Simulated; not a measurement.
## MnIr: the effect of functional

The system is MnIr.

```
Ir Mn
1.0
     2.68906    0.00000    0.00000
     0.00000    2.68906    0.00000
     0.00000    0.00000    3.59376
Ir Mn
1 1
Direct
  0.00000 0.00000 0.00000
  0.50000 0.50000 0.50000
```

The cell isn't the ideal one: volume scaled by 0.96.

Alike in all runs:

| Quantity | Value |
| --- | --- |
| Program | unnamed code |
| Task | single point |
| Potentials or basis | built-in PAW |
| k mesh | 10 × 10 × 7 |
| Occupations | fermi-dirac, width 0.05 eV |
| Spin | collinear spin, ferromagnetic start |
| Starting moments | [0.6, 4.0] μB |

```csv
functional,cutoff,pressure (GPa),moment (μB)
LDA,420 eV (not typed: the program's choice for these potentials),-20.1,1.10
PBEsol,420 eV (not typed: the program's choice for these potentials),?,?
r2SCAN,500 eV (not typed: the program's choice for these potentials),15.9,3.13
```

Problem. What does the run with functional PBEsol give?

Solution. Pressure -11.8 GPa; moment 1.34 μB.

Caveats: the PAW data sets come from PBE, with cores solved anew for the run's functional, which leaves a small shift of forces and pressure; the starting moments weren't kept (some runs); the moment fell far below its start of 4 μB, so a state of higher moment may lie lower in energy (some runs); the magnetic or orbital state may not be the lowest (some runs).

Wall-clock times with 2 atoms in the input: LDA single point, 7.5 s; PBEsol single point, 8 s; r2SCAN single point, 18 s. They ran on 2 threads of AMD EPYC (Zen 3). Launch command: `dft run input.yaml --threads 2 --pin off --max-ram 5632MiB --backend cpu --events-out ev --progress --plain --runs-dir out`. This isn't a like-for-like benchmark. The hosts were shared, so the times are rough. The program was a development build.
